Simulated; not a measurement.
Crystal: TiPd.

```xyz
2
Lattice="3.1800 0.0000 0.0000 0.0000 3.1800 0.0000 0.0000 0.0000 3.1800" Properties=species:S:1:pos:R:3 pbc="T T T"
Pd    0.0000    0.0000    0.0000
Ti    1.5900    1.5900    1.5900
```

Base run:

```yaml
Program: an electronic-structure code
Functional: PBEsol
Potentials_or_basis: all-electron LAPW, scalar-relativistic
Cutoff: 253 eV
Density_cutoff: 1012 eV
Basis_error_allowed: 0.001 eV/atom
k_mesh: 8 × 8 × 8
Occupations: fermi-dirac, width 0.05 eV
Spin: no spin polarisation
```

Its results: pressure -6.9 GPa.

Question: After a change of settings the same cell gave: pressure -7.3 GPa. Which change was it?
A. functional from PBEsol to BLYP
B. functional from PBEsol to LDA
C. k mesh from 8 × 8 × 8 to 6 × 6 × 6

Answer: C.

Caveats: the k mesh is thin for a metal, which can move the energy by tens of meV per atom (some runs).

Not every run made on this cell is shown here.

Run times: 4 timed runs behind this (inputs of 2 atoms) took 11 to 18 s of wall time each, on one thread of Arm Neoverse N1 or Arm Neoverse V1. The hosts were shared, and the program was a development build.
